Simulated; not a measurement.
Crystal: PtS.

```
Pt S
1.0
     3.49446    0.00000    0.00000
     0.00000    3.49446    0.00000
     0.00000    0.00000    6.11629
Pt S
2 2
Direct
  0.00000 0.50000 0.00000
  0.50000 0.00000 0.50000
  0.00000 0.00000 0.25000
  0.00000 0.00000 0.75000
```

The cell comes from a database or a generator and needn't be the stable form of this composition.

- Program: an electronic-structure code
- Task: single point
- Functional: PBEsol
- Potentials or basis: all-electron LAPW, scalar-relativistic
- Cutoff: 306 eV (chosen from the basis error)
- Basis error allowed: 0.001 eV/atom
- k mesh: 8 × 8 × 5
- Occupations: fermi-dirac, width 0.05 eV
- Spin: no spin polarisation

On this cell: pressure -3.0 GPa; largest force under 0.003 eV/Å; band gap on the k mesh 0.45 eV, direct.

The same run follows on a disturbed copy (atoms moved at random, drawn with an rms of 0.05 Å):

```
Pt S
1.0
     3.49446    0.00000    0.00000
     0.00000    3.49446    0.00000
     0.00000    0.00000    6.11629
Pt S
2 2
Cartesian
  0.1123 1.7994 0.0213
  1.7274 0.0286 3.0617
  0.0041 -0.0568 1.5447
  -0.0660 -0.0155 4.6004
```

Task: What changes?

Result: The energy moves by +50.5 meV/atom; pressure -2.5 GPa; largest force 2.085 eV/Å; band gap on the k mesh 0.43 eV, direct.

Forces on the atoms (eV/Å):
```
Pt  -1.031 -1.793 -0.263
Pt  -0.566 -0.691  0.161
S    0.397  1.492  0.092
S    1.199  0.991  0.010
```

Stress tensor (GPa, compression positive):
```
-2.53 -0.45  2.18
-0.45 -1.91  1.41
 2.18  1.41 -2.95
```

Caveats: spin-orbit coupling is left out, which moves the levels of the heavy elements; an odd mesh through Γ misses points on the zone boundary, where band edges often lie.

The runs don't all hold the same shells in valence.

Of two timed runs behind this (PBEsol single point; inputs of 4 atoms), the shorter needed 54 s of wall time and the longer 7.4 min, on 2 threads of Intel Xeon at 2.5 GHz (Skylake/Cascade Lake). Launch command: `dft run input.yaml --threads 2 --pin off --max-ram 8192MiB --backend cpu --events-out ev --progress --plain --runs-dir out`. The hosts were shared, and the program was a development build.
